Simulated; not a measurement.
## How far is PAW off for ScCd?

```yaml
crystal:
  lattice:
    - [3.52626, 0.00000, 0.00000]
    - [0.00000, 3.52626, 0.00000]
    - [0.00000, 0.00000, 3.52626]
  atoms:
    - { symbol: Sc, position: [0.50000, 0.50000, 0.50000] }
    - { symbol: Cd, position: [0.00000, 0.00000, 0.00000] }
```

Atoms are numbered in the order listed.

Structure from Materials Project entry mp-1211 (possibly hypothetical), not relaxed further.

Spin polarisation is left out, and whether a magnetic state lies lower isn't shown here.

All numbers are computed: DFT, r2SCAN, PAW with the program's default frozen-core files, scalar-relativistic; DFT, r2SCAN, all-electron PAW with datasets made for the crystal, scalar-relativistic; DFT, r2SCAN, all-electron LAPW, scalar-relativistic.

For PAW: a Γ-centred 9×9×9 k mesh, Fermi–Dirac smearing of 0.05 eV, cutoff 500 eV, no spin polarisation; the PAW files were made with PBE, and the program remakes their frozen cores for this functional. The crystal-made all-electron datasets (AE datasets) take a cutoff of 260 eV at this cell. LAPW targets a basis error of 0.5 meV/atom. The runs share mesh, smearing and spin set-up. Plane-wave (PAW) pressures include the program's estimate of the Pulay term.

Stress and pressure are positive in compression.

Levels count from the Fermi level.

```tsv
quantity	PAW	AE datasets	LAPW
pressure (GPa)	-0.24	-0.22	-0.23
highest filled level at X (eV)	-3.830	-3.832	-3.833
lowest empty level at X (eV)	0.263	0.263	0.263
highest filled level at Γ (eV)	-7.793	-7.793	-7.793
lowest empty level at Γ (eV)	0.228	0.228	0.228
highest filled level at M (eV)	-1.004	-1.004	-1.004
lowest empty level at M (eV)	0.320	0.319	0.318
```

PAW's pressure differs from the LAPW value by -0.02 GPa. Datasets made for the crystal and LAPW share parts of one code, so their agreement isn't an independent check.

Cost: 3 timed runs behind this (inputs of 2 atoms) took 6 to 7.6 s of wall time each, on one thread (processor not recorded). The program was a development build.
